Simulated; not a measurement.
# Ti12CSO: reference runs

Reference runs on Ti12CSO: the cell as given.

Everything below comes from runs of the program. Logs are shortened: lines on timing, memory, paths and dates and some standing lists are left out, and cuts for length are marked.

**1. The cell of the first run**

The cell holds a slab with vacuum, 15 atoms: a = 5.742 Å, b = 5.742 Å, c = 25.537 Å, α = 90.00°, β = 90.00°, γ = 120.00°.

**2. Single point, PBE**

Input file input.yaml:

```yaml
crystal:
  lattice:
    - [5.7417070632, 0.0, 0.0]
    - [-2.8708535316, 4.9724641778, 0.0]
    - [0.0, 0.0, 25.5369841858]
  atoms:
    - { symbol: Ti, position: [0.3333333333, 0.1666666667, 0.3132711342] }
    - { symbol: Ti, position: [0.3333333333, 0.6666666667, 0.3132711342] }
    - { symbol: Ti, position: [0.8333333333, 0.1666666667, 0.3132711342] }
    - { symbol: Ti, position: [0.8333333333, 0.6666666667, 0.3132711342] }
    - { symbol: Ti, position: [0.6666666667, 0.3333333333, 0.4050612248] }
    - { symbol: Ti, position: [0.6666666667, 0.8333333333, 0.4050612248] }
    - { symbol: Ti, position: [0.1666666667, 0.3333333333, 0.4050612248] }
    - { symbol: Ti, position: [0.1666666667, 0.8333333333, 0.4050612248] }
    - { symbol: Ti, position: [0.0, 0.5, 0.4968513155] }
    - { symbol: Ti, position: [0.0, 0.0, 0.4968513155] }
    - { symbol: Ti, position: [0.5, 0.5, 0.4968513155] }
    - { symbol: Ti, position: [0.5, 0.0, 0.4968513155] }
    - { symbol: O, position: [0.5, 0.0, 0.7321531803] }
    - { symbol: C, position: [0.5, 0.0, 0.6836940517] }
    - { symbol: S, position: [0.5, 0.0, 0.6205934135] }
hamiltonian:
  xc: pbe
  pseudopotentials: { kind: paw }
kpoints:
  mp_grid: { grid: [6, 6, 1] }
scf:
  occupations: { method: fermi_dirac, width: 0.05 }
output:
  forces: true
  eigenvalues: true
efield:
  axis: 3
  dipole_correction: true
  ramp_width: 0.04
```

Potentials or basis: built-in PAW.

Run with:

```sh
dft run input.yaml --threads 4 --pin off --max-ram 11264MiB --backend cpu --events-out ev --progress --plain --runs-dir out
```

The log of the run:

```text
Warning: RAYON_NUM_THREADS=4 ignored (pool sized by the plan → 4); use --threads N
Engine: dft, aarch64-unknown-linux-gnu
Pseudopotentials: kind: paw
Pseudopotential: Ti, paw, valence charge 12, recommended cutoff 420 eV (normal), Ti.paw
Pseudopotential: O, paw, valence charge 6, recommended cutoff 420 eV (normal), O.paw
Pseudopotential: C, paw, valence charge 4, recommended cutoff 420 eV (normal), C.paw
Pseudopotential: S, paw, valence charge 6, recommended cutoff 420 eV (normal), S.paw
Functional definition: PBE
  parameter kappa = 0.804
  parameter beta = 0.06672455060314922
  exchange = pbe_x(kappa = kappa, mu = beta*pi^2/3)
  correlation = pbe_c(beta = beta)
Crystal: 15 atoms, lattice volume = 729.092 Å³
Basis set: ecut = 420 eV, 14329 PW (Γ), exchange–correlation on 80×80×360 points (8 copies of the dense FFT grid, shifted against one another)
Bands: 96, of which v1, the nominal top of the filled ones, is band 80 counted from 1 (79 counted from 0)
Symmetry: 6 space group operations
Space group: P3m1 (ITA 156), of the structure as read, at distance tolerance 9.0e-5 Å
k-points: 7 of 36 (time reversal used)
Non-local potential: Ti, projectors of the file, l = 0: 3, l = 1: 2, l = 2: 3, l = 3: 1
Non-local potential: O, projectors of the file, l = 0: 2, l = 1: 2, l = 2: 1
Non-local potential: C, projectors of the file, l = 0: 2, l = 1: 2, l = 2: 1
Non-local potential: S, projectors of the file, l = 0: 2, l = 1: 2, l = 2: 2
PAW form: soft (Blöchl's): semilocal exchange-correlation on the pseudo side does not see the compensation charge
PAW one-centre angular grid: Ti, 590 points (default); XC on 64 Gauss nodes
PAW one-centre angular grid: O, 110 points (default); XC on 64 Gauss nodes
PAW one-centre angular grid: C, 110 points (default); XC on 64 Gauss nodes
PAW one-centre angular grid: S, 110 points (default); XC on 64 Gauss nodes
Initial density: superposition of atomic densities (neutral atoms: chi_scale 0, normalization atom), corrected by the library's trained network
Initial wavefunctions: pseudopotential atomic-orbital guess
Functional: x = pbe(κ = 0.804, μ = 0.2195149727645171), c = pbe(β = 0.06672455060314922)
SCF iter   1: F=—  HF=-31707.817655 eV  |F-HF|=—  |Δ(HF+E_count)|=         —  Δρ=6.64e-3  dr2=4.21e0  ethr=1.77e-3  p=-0.245 e·Å  D=-6.07e-2 V/Å  ΔV_dip=1.55 eV  dr2_dipole=1.87e0  V_vac-E_F(+/−)=5.73/4.18 eV  ⟨swp⟩=12.3  Hψ=3349  notcnv=0
efield: sawtooth ramp at fractional position 0.0027 (placed from the atoms, in the widest stretch of the axis that holds none; the zero of the levels goes with the place), width 0.0400; the density the first Hamiltonian is built on has a dipole p = -0.245 e·Å; the dipole correction subtracts the counter field D = -6.07e-2 V/Å, which shifts the + side's vacuum level by +1.55 eV against the − side's; the planar-averaged density in the ramp window peaks in size at 1.1e-4 e/Å³
preconditioner: auto → LDOS  [metal: Δε(μ)=0.029 eV  Ē_g=3.286 eV  σ=0.050 eV  W_gap=0.14  n_scr=94 (ndim 8)  ℏωp=10.8 eV  f_vac=0.572  D(μ)=25.32/eV (n_scr^D=176)  β→1.0]
SCF iter   2: F=—  HF=-31707.750301 eV  |F-HF|=—  |Δ(HF+E_count)|=   6.74e-2  Δρ=3.55e-3  dr2=2.64e-1  ethr=1.77e-3  p=-0.142 e·Å  D=-3.53e-2 V/Å  ΔV_dip=0.90 eV  dr2_dipole=3.51e-2  V_vac-E_F(+/−)=5.47/4.57 eV  ⟨swp⟩=2.0  Hψ=827  notcnv=0
SCF iter   3: F=—  HF=-31707.739824 eV  |F-HF|=—  |Δ(HF+E_count)|=   1.05e-2  Δρ=1.27e-3  dr2=1.85e-2  ethr=1.65e-4  p=-0.137 e·Å  D=-3.40e-2 V/Å  ΔV_dip=0.87 eV  dr2_dipole=4.33e-3  V_vac-E_F(+/−)=5.41/4.55 eV  ⟨swp⟩=2.0  Hψ=1008  notcnv=0
SCF iter   4: F=—  HF=-31707.738633 eV  |F-HF|=—  |Δ(HF+E_count)|=   1.19e-3  Δρ=6.17e-4  dr2=5.34e-3  ethr=1.15e-5  p=-0.126 e·Å  D=-3.12e-2 V/Å  ΔV_dip=0.80 eV  dr2_dipole=1.35e-7  V_vac-E_F(+/−)=5.38/4.59 eV  ⟨swp⟩=3.0  Hψ=985  notcnv=0
SCF iter   5: F=—  HF=-31707.738565 eV  |F-HF|=—  |Δ(HF+E_count)|=   6.80e-5  Δρ=2.56e-4  dr2=1.96e-3  ethr=3.34e-6  p=-0.120 e·Å  D=-2.98e-2 V/Å  ΔV_dip=0.76 eV  dr2_dipole=7.97e-5  V_vac-E_F(+/−)=5.36/4.60 eV  ⟨swp⟩=2.0  Hψ=853  notcnv=0
SCF iter   6: F=—  HF=-31707.738661 eV  |F-HF|=—  |Δ(HF+E_count)|=   9.59e-5  Δρ=7.41e-5  dr2=1.61e-4  ethr=1.22e-6  p=-0.116 e·Å  D=-2.87e-2 V/Å  ΔV_dip=0.73 eV  dr2_dipole=3.38e-7  V_vac-E_F(+/−)=5.35/4.62 eV  ⟨swp⟩=2.3  Hψ=905  notcnv=0
SCF iter   7: F=—  HF=-31707.738693 eV  |F-HF|=—  |Δ(HF+E_count)|=   3.17e-5  Δρ=3.24e-5  dr2=1.22e-5  ethr=1.00e-7  p=-0.114 e·Å  D=-2.82e-2 V/Å  ΔV_dip=0.72 eV  dr2_dipole=4.97e-7  V_vac-E_F(+/−)=5.34/4.62 eV  ⟨swp⟩=3.0  Hψ=1144  notcnv=0
SCF iter   8: F=—  HF=-31707.738837 eV  |F-HF|=—  |Δ(HF+E_count)|=   1.44e-4  Δρ=8.63e-6  dr2=1.43e-6  ethr=7.65e-9  p=-0.113 e·Å  D=-2.81e-2 V/Å  ΔV_dip=0.72 eV  dr2_dipole=6.50e-8  V_vac-E_F(+/−)=5.34/4.62 eV  ⟨swp⟩=3.0  Hψ=1062  notcnv=0
SCF iter   9: F=—  HF=-31707.738838 eV  |F-HF|=—  |Δ(HF+E_count)|=   1.47e-6  Δρ=3.55e-6  dr2=2.37e-7  ethr=8.91e-10  p=-0.113 e·Å  D=-2.81e-2 V/Å  ΔV_dip=0.72 eV  dr2_dipole=2.85e-9  V_vac-E_F(+/−)=5.34/4.63 eV  ⟨swp⟩=2.1  Hψ=921  notcnv=0
SCF iter  10: F=-31707.738839 eV  HF=-31707.738839 eV  |F-HF|=1.82e-8  |Δ(HF+E_count)|=   3.16e-7  Δρ=1.74e-6  dr2=5.71e-8  ethr=6.25e-11  p=-0.113 e·Å  D=-2.81e-2 V/Å  ΔV_dip=0.72 eV  dr2_dipole=4.36e-9  V_vac-E_F(+/−)=5.34/4.63 eV  ⟨swp⟩=14.3  Hψ=2948  notcnv=0
SCF 1 converged in 10 iterations: F = -31707.738839 eV  dr2 = 5.71e-8
SCF converged after 10 iterations
Free energy (F): -31707.738839 eV
Harris-Foulkes:  -31707.738839 eV  (|F-HF|=1.82e-8)
Internal energy: -31707.514889 eV  (E = F + TS)
E sigma→0 (E₀):  -31707.626864 eV
Entropy (-TS):   -0.223949 eV (-14.930 meV/atom)
Fermi energy:    1.026221 eV
Dipole field:    D = -0.028017 V/Å  (p = -0.112887 e·Å, saw-weighted, corrected)
Work function:   Φ+ = 5.3431 eV   Φ− = 4.6276 eV
Levels:          The Fermi level and band energies are counted from a zero that moves with the ramp; work functions are not
--- Per-component energies (eV) ---
  E_band       = -3781.869533
  E_kinetic    = 3626.256824
  E_local      = -155639.749894  (includes V_loc(G=0)·N_el)
  E_nonlocal   = 210.366492
  E_hartree    = 75911.062206
  E_xc         = -1375.884475
  E_vxc        = -1687.036519  (∫ρ·V_xc dr)
  E_paw        = -13431.606621  (= ΣΔE_a)
  E_vpaw       = -2103.468566  (= ΣTr[D̂ρ^β])
  E_aug_tail   = 0.003721  (compensation charges beyond the density's cutoff)
  E_efield     = 0.001581  (sawtooth field / dipole correction)
  E_vefield    = -10.338180  (∫n·V_field dr)
  E_ewald      = 58992.035276
  E_smearing   = -0.223949  (= −TS)
  E_closure    = 0.000000  (closes the sum)
  Σ components = -31707.738839   (vs F -31707.738839, Δ=0.00e0)
--- Forces (eV/Å), atoms counted from 1 ---
  atom   1  Ti    -0.01106188     0.00638658     0.27116722
  atom   2  Ti     0.00000000    -0.01277316     0.27116722
  atom   3  Ti     0.01106188     0.00638658     0.27116722
  atom   4  Ti     0.00000000     0.00000000     0.27316191
  atom   5  Ti     0.00000000    -0.01388394    -0.04453433
  atom   6  Ti    -0.01202384     0.00694197    -0.04453433
  atom   7  Ti    -0.00000000    -0.00000000    -0.02465994
  atom   8  Ti     0.01202384     0.00694197    -0.04453433
  atom   9  Ti     0.00942916    -0.00544393    -0.25013965
  atom  10  Ti    -0.00000000     0.01088786    -0.25013965
  atom  11  Ti    -0.00942916    -0.00544393    -0.25013965
  atom  12  Ti    -0.00000000    -0.00000000    -0.20913176
  atom  13  O      0.00000000     0.00000000    -5.35363868
  atom  14  C      0.00000000     0.00000000     3.73898035
  atom  15  S     -0.00000000    -0.00000000     1.64581534
  max |Σ_I F_I| component: 6.93e-6 eV/Å
--- Band table (eV; the first three rows and the last of 7) ---
  k-point 0: bands = ["-55.7672", "-55.7569", "-55.6686", "-55.6686", "-55.6616", "-55.6616", "-55.6608", "-55.6536", "-55.5070", "-55.4222", "-55.4222", "-55.4193", "-32.3104", "-32.3100", "-32.3100", "-32.2692", "-32.2686", "-32.2686", "-32.2197", "-32.1493", "-32.1493", "-32.1457", "-32.0521", "-31.9674", "-31.9674", "-31.9588", "-31.8595", "-31.8595", "-31.8557", "-31.8461", "-31.8417", "-31.8417", "-31.8326", "-31.8266", "-31.8266", "-31.7025", "-31.7025", "-31.6965", "-31.6965", "-31.6603", "-31.6603", "-31.6579", "-31.6393", "-31.5747", "-31.5714", "-31.5714", "-31.4494", "-31.4494", "-21.7318", "-14.7898", "-7.9534", "-6.1718", "-5.2917", "-5.2917", "-4.5465", "-3.2281", "-1.9751", "-1.9641", "-1.9641", "-1.3704", "-1.3666", "-1.3666", "-1.2408", "-1.2408", "-1.2403", "-0.8348", "-0.8348", "-0.8331", "-0.5443", "-0.5432", "-0.5432", "0.1024", "0.1026", "0.1026", "0.9359", "1.0779", "1.2236", "1.2236", "1.2380", "1.5494", "1.5757", "1.5763", "1.5763", "1.5984", "1.8212", "1.8212", "2.0059", "2.0059", "2.0606", "2.0606", "2.0709", "2.0709", "2.1094", "2.1125", "2.1125", "2.1281"]
  k-point 1: bands = ["-55.7604", "-55.7506", "-55.6737", "-55.6686", "-55.6680", "-55.6616", "-55.6611", "-55.6552", "-55.5013", "-55.4273", "-55.4222", "-55.4200", "-32.2889", "-32.2884", "-32.2740", "-32.2482", "-32.2476", "-32.2318", "-32.2077", "-32.1342", "-32.1324", "-32.1269", "-32.0490", "-31.9838", "-31.9736", "-31.9672", "-31.8661", "-31.8638", "-31.8579", "-31.8529", "-31.8500", "-31.8477", "-31.8444", "-31.8332", "-31.8199", "-31.7476", "-31.7398", "-31.7120", "-31.7055", "-31.6565", "-31.6555", "-31.6533", "-31.6301", "-31.5939", "-31.5915", "-31.5642", "-31.4862", "-31.4577", "-21.7318", "-14.7891", "-7.9517", "-6.1667", "-5.2986", "-5.2934", "-4.3480", "-3.0389", "-2.0010", "-1.9704", "-1.7781", "-1.5131", "-1.2908", "-1.2775", "-1.2761", "-1.1403", "-1.1401", "-0.7046", "-0.6571", "-0.6566", "-0.4563", "-0.4413", "-0.4407", "0.1463", "0.1464", "0.1561", "0.9293", "1.0255", "1.1546", "1.2236", "1.2342", "1.3252", "1.4457", "1.4474", "1.4849", "1.5566", "1.7278", "1.8468", "1.8696", "1.8848", "1.9317", "1.9544", "1.9578", "1.9613", "2.0251", "2.1413", "2.1587", "2.1724"]
  k-point 2: bands = ["-55.7418", "-55.7334", "-55.6907", "-55.6858", "-55.6687", "-55.6617", "-55.6612", "-55.6568", "-55.4857", "-55.4429", "-55.4222", "-55.4202", "-32.2367", "-32.2356", "-32.1977", "-32.1962", "-32.1810", "-32.1750", "-32.1304", "-32.0997", "-32.0974", "-32.0879", "-32.0426", "-32.0169", "-31.9923", "-31.9872", "-31.9175", "-31.9161", "-31.9151", "-31.9075", "-31.8603", "-31.8455", "-31.8249", "-31.8227", "-31.8080", "-31.7989", "-31.7962", "-31.7379", "-31.7300", "-31.6574", "-31.6554", "-31.6417", "-31.6365", "-31.6342", "-31.6261", "-31.5831", "-31.5419", "-31.4804", "-21.7317", "-14.7879", "-7.9482", "-6.1570", "-5.3126", "-5.2966", "-3.7843", "-2.5272", "-2.1188", "-2.0283", "-1.9832", "-1.3633", "-1.2746", "-1.0745", "-1.0745", "-0.8629", "-0.8621", "-0.5300", "-0.2156", "-0.2135", "-0.1991", "-0.1626", "-0.1619", "0.2556", "0.2560", "0.3219", "0.6768", "0.8942", "0.9176", "0.9435", "0.9480", "0.9773", "1.1767", "1.1939", "1.1961", "1.3982", "1.4594", "1.4852", "1.4955", "1.5599", "1.5670", "1.5691", "1.7985", "1.8504", "1.9809", "1.9848", "2.1126", "2.2867"]
  k-point 6: bands = ["-55.7066", "-55.7066", "-55.6999", "-55.6984", "-55.6977", "-55.6926", "-55.6497", "-55.6489", "-55.4545", "-55.4544", "-55.4518", "-55.4104", "-32.1481", "-32.1275", "-32.1271", "-32.1257", "-32.1136", "-32.1098", "-32.0967", "-32.0499", "-32.0495", "-32.0438", "-32.0346", "-32.0308", "-32.0304", "-32.0244", "-32.0216", "-32.0209", "-32.0164", "-32.0037", "-31.8229", "-31.8226", "-31.8220", "-31.8164", "-31.8161", "-31.8155", "-31.7795", "-31.7740", "-31.7266", "-31.7242", "-31.7235", "-31.6570", "-31.6336", "-31.6331", "-31.6327", "-31.5543", "-31.5541", "-31.5540", "-21.7316", "-14.7869", "-7.9457", "-6.1503", "-5.3110", "-5.3110", "-2.5026", "-2.5022", "-2.4827", "-2.0604", "-2.0602", "-1.3998", "-1.3968", "-1.3963", "-0.2631", "-0.2561", "-0.2520", "-0.2514", "-0.2404", "-0.1657", "0.2912", "0.2914", "0.3130", "0.3609", "0.3739", "0.4352", "0.4372", "0.4610", "0.4786", "0.4794", "0.4797", "0.8377", "0.8421", "0.8492", "0.8507", "0.9954", "0.9983", "1.0073", "1.1102", "1.1544", "1.2103", "1.3608", "1.9664", "1.9773", "1.9952", "2.2741", "2.2759", "2.2786"]
```

Wall time 13 s (4 threads of Arm Neoverse V2, shared host); peak memory 1.7 GiB.

Results:

| Item | Value |
| --- | --- |
| Free energy | -31707.7388 eV |
| Largest force | 5.354 eV/Å |
| Band gap on the k mesh | none (metal or under the smearing width) |
| Work function of the upper face | 5.34 eV |
| Work function of the lower face | 4.63 eV |
| Dipole across the slab | -0.113 e·Å |

Forces in eV/Å, atoms in the order of the input:
```
Ti  -0.011  0.006  0.271
Ti   0.000 -0.013  0.271
Ti   0.011  0.006  0.271
Ti   0.000  0.000  0.273
Ti   0.000 -0.014 -0.045
Ti  -0.012  0.007 -0.045
Ti   0.000  0.000 -0.025
Ti   0.012  0.007 -0.045
Ti   0.009 -0.005 -0.250
Ti   0.000  0.011 -0.250
Ti  -0.009 -0.005 -0.250
Ti   0.000  0.000 -0.209
O    0.000  0.000 -5.354
C    0.000  0.000  3.739
S    0.000  0.000  1.646
```

Levels at points of the mesh, in eV from the Fermi level:
```tsv
k point	band 76	band 77	band 78	band 79	band 80	band 81	band 82	band 83	band 84	band 85
(0.00, 0.00, 0.00)	0.05	0.20	0.20	0.21	0.52	0.55	0.55	0.55	0.57	0.79
(0.00, -0.50, 0.00)	-0.44	-0.44	-0.42	-0.21	-0.20	-0.19	-0.16	-0.01	0.00	0.07
```

Caveat: semilocal functionals often make such compounds metallic where correlation or magnetic order opens a gap, which also shifts bond lengths.
